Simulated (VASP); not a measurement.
Runs of VASP 6.6.1 on SnS. Symmetry: Cmcm, No. 63, orthorhombic system. The conventional cell has a = 4.148 Å, b = 11.480 Å, c = 4.177 Å, α = 90.00°, β = 90.00°, γ = 90.00°. Around Sn (site symmetry m2m) lie 5 S at 2.63 to 2.96 Å. Around S (site symmetry m2m) lie 5 Sn at 2.63 to 2.96 Å. Measurements of this composition are mostly on another form, of space group No. 62.

| task | level | potentials or basis | cell | k mesh | cutoff (eV) | gap on the mesh (eV) | pressure (GPa) | relaxed volume (Å³/atom) |
| --- | --- | --- | --- | --- | --- | --- | --- | --- |
| single point | PBEsol | VASP PAW PBE potentials, release 64 (Sn_d, S) | as given | 10 × 10 × 8 | 520 | (c) | (a) | - |
| relaxation of cell and atoms | LDA | VASP PAW LDA potentials, release 64 (Sn_d, S) | relaxed | 10 × 10 × 8 | 600 | none | 0.0 | 22.38 |
| relaxation of cell and atoms | PBEsol | VASP PAW PBE potentials, release 64 (Sn, S) | relaxed | 10 × 10 × 8 | 580 | none | 0.0 | 22.96 |
| relaxation of cell and atoms | PBEsol | VASP PAW PBE potentials, release 64 (Sn_d, S) | relaxed | 10 × 10 × 8 | 600 | 0.03 | 0.0 | (b) |
| relaxation of cell and atoms | PBEsol | VASP PAW PBE potentials, release 64 (Sn_d, S) | relaxed | 10 × 10 × 8 | 300 | none | 0.0 | 22.84 |
| relaxation of cell and atoms | PBEsol | VASP PAW PBE potentials, release 64 (Sn_d, S) | relaxed | 4 × 4 × 4 | 600 | 0.26 | 0.0 | 23.13 |

Alike in all rows: no spin polarisation; smearing gaussian 0.02 eV.

Estimate the missing entries.

(a) -4.3; (b) 23.07; (c) 0.58.

Caveats: the PAW data sets were made with another functional, which shifts forces and pressure a little (some runs); spin-orbit coupling is left out, which moves the levels of the heavy elements (some runs); the cell was measured hot, at 905 K (some runs); the cutoff is under 1.25 times the usual one of these potentials, so pressure, stress and relaxed cells hold a basis-set (Pulay) error (some runs).

A k mesh can miss the band edges, and the runs leave out spin-orbit coupling on Sn.

A gap of «none» marks a metal or a gap under the smearing width.

The runs don't all hold the same shells in valence.

Runs at the PBE level aren't shown here.

Wall-clock times with 4 atoms in the input: PBEsol single point, 2.5 min; PBEsol cell relaxation (4 runs), 6.4 to 47 min each; LDA cell relaxation, 39 min. They ran on one MPI rank of Intel Xeon 6975P-C (Granite Rapids). Launch command: `mpirun -np 1 vasp_std > vasp.out`. Each time covers all that its run computed. The hosts were shared with other jobs.
